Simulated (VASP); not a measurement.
# Find the fault: GaAs, optical response with local fields

GaAs, F-43m (no. 216), 2 atoms in the cell. PBE, dielectric function with local fields from the Dyson equation; PAW potentials As_GW, Ga_d_GW (PBE set).

The run ends normally, but its results are wrong: ε at zero frequency, electronic 1 in place of 40.68.

The input:

INCAR.step1:
```
EDIFF    = 1E-8           # SCF threshold, eV
ENCUT    = 410            # plane-wave cutoff, eV
ISMEAR   = 0              # smearing method
KPAR     = 4            
LASPH    = T              # aspherical terms in the spheres
LCHARG   = F              # write CHGCAR
LWAVE    = T              # write WAVECAR
PREC     = Accurate       # precision mode
SIGMA    = 0.02           # smearing width, eV
```

INCAR.step2, as INCAR.step1 but for:
```
- EDIFF = 1E-8
+ ALGO = Exact
+ EDIFF = 1E-7
+ ISTART = 1
+ NBANDS = 41
+ NEDOS = 2000
+ NELM = 1
```

INCAR.step3, as INCAR.step2 but for:
```
- ALGO = Exact
- EDIFF = 1E-7
- LWAVE = T
- NEDOS = 2000
- NELM = 1
+ ALGO = CHI
+ CSHIFT = 0.3
+ ENCUTGW = 100
+ LRPA = T
+ LWAVE = F
+ NOMEGA = 80
```

KPOINTS:
```
Automatic mesh
0
Gamma
  6 6 6
  0 0 0
```

POSCAR:
```
GaAs
1.0
    0.0000000000      2.8268500000      2.8268500000
    2.8268500000      0.0000000000      2.8268500000
    2.8268500000      2.8268500000      0.0000000000
As Ga
1 1
Direct
    0.7500000000      0.7500000000      0.7500000000
    0.0000000000      0.0000000000      0.0000000000
```

Commands (each step's output is kept before the next begins):
```
cat potpaw_PBE.64/As_GW/POTCAR potpaw_PBE.64/Ga_d_GW/POTCAR > POTCAR
cp INCAR.step1 INCAR
mpirun -np 4 vasp_std > vasp.out
cp INCAR.step2 INCAR
mpirun -np 4 vasp_std > vasp.out
cp INCAR.step3 INCAR
mpirun -np 4 vasp_std > vasp.out
```

## Answer

Cause: no orbital derivatives for the long-wave limit. LOPTICS writes the orbitals' derivatives to WAVEDER, and the response at long wavelengths is built from them.

Changes that mend it:
```
(step 2)
+ LOPTICS = True
```

The working inputs serve as the yardstick here. Their own meshes and cutoffs needn't be converged.

Timing: 3 timed runs behind this (inputs of 2 atoms) took 48 s to 42 min of wall time each, on 4 MPI ranks of AMD EPYC 9R45 (Zen 5). Among them: PBE relaxation, 42 min. The hosts were shared with other jobs.
